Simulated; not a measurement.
Several inputs for K2H6PbO6

Cell: a computed structure from the Materials Project (it need not be an observed phase), taken as it stands.

```
CELL_PARAMETERS angstrom
3.35958 1.93966 4.41645
-3.35958 1.93966 4.41645
0.00000 -3.87931 4.41645
ATOMIC_POSITIONS crystal
K 0.71442 0.71442 0.71442
K 0.28558 0.28558 0.28558
H 0.20234 0.64663 0.74329
H 0.74329 0.20234 0.64663
H 0.64663 0.74329 0.20234
H 0.79766 0.35336 0.25671
H 0.25671 0.79766 0.35336
H 0.35336 0.25671 0.79766
Pb 0.00000 0.00000 0.00000
O 0.21125 0.82380 0.68332
O 0.68332 0.21125 0.82380
O 0.82380 0.68332 0.21125
O 0.78875 0.17620 0.31667
O 0.31667 0.78875 0.17620
O 0.17620 0.31667 0.78875
```

Atom numbers follow the list; atoms alike are taken as one site, whose name carries the number of the first.

Reference run. The numbers come from a DFT calculation (PBE, plane waves and PAW, scalar-relativistic, 420 eV cutoff, Γ-centred 4×4×4 k-points, Fermi–Dirac smearing 0.02 eV).

It gives V_zz (10²¹ V/m²) O -11.06 (η 0.80), Pb -4.04 (η 0.00), H 3.43 (η 0.06), among others. Each of these runs changes the input as listed (caps on SCF iterations aside):

A. total_charge: not typed → -1; scf.algorithm: not typed → direct_min
B. kpoints.mp_grid.grid: [4, 4, 4] → [2, 2, 2]

(1) Which of these changes matter for the gradients?

## Answers

(1) 

| run | O V_zz (η) | Pb V_zz (η) | H V_zz (η) | largest change of a gradient tensor, all atoms | note |
| --- | --- | --- | --- | --- | --- |
| A | 10.56 (0.61) | -3.72 (0.00) | 3.40 (0.03) | 3.96 | converged; cell charge -1 on a uniform background; no gap left; on O the largest value lies along another axis; odd number of electrons without spin polarisation |
| B | -11.05 (0.79) | -4.54 (0.00) | 3.42 (0.06) | 0.51 | converged; mesh coarser than the reference's |

Run A moves them most, on O (V_zz from -11.06 to 10.56).

In run A the shift comes from total_charge: the other keys steer the path to self-consistency or leave the density as it is.

On the reference run: Spin–orbit coupling is left out, which by the program's warning shifts gradients at and beside Pb by some per cent, and by up to a factor of two.

Timing: 3 timed runs behind this (inputs of 15 atoms) needed 3.9 to 20 s of wall time each, on one thread of Intel Xeon 6975P-C (Granite Rapids). Launch command: `dft run input.yaml --threads 1 --pin off --max-ram 2560MiB --backend cpu --events-out ev --progress --plain --runs-dir out`. The hosts were shared with other jobs. The program was a development build.
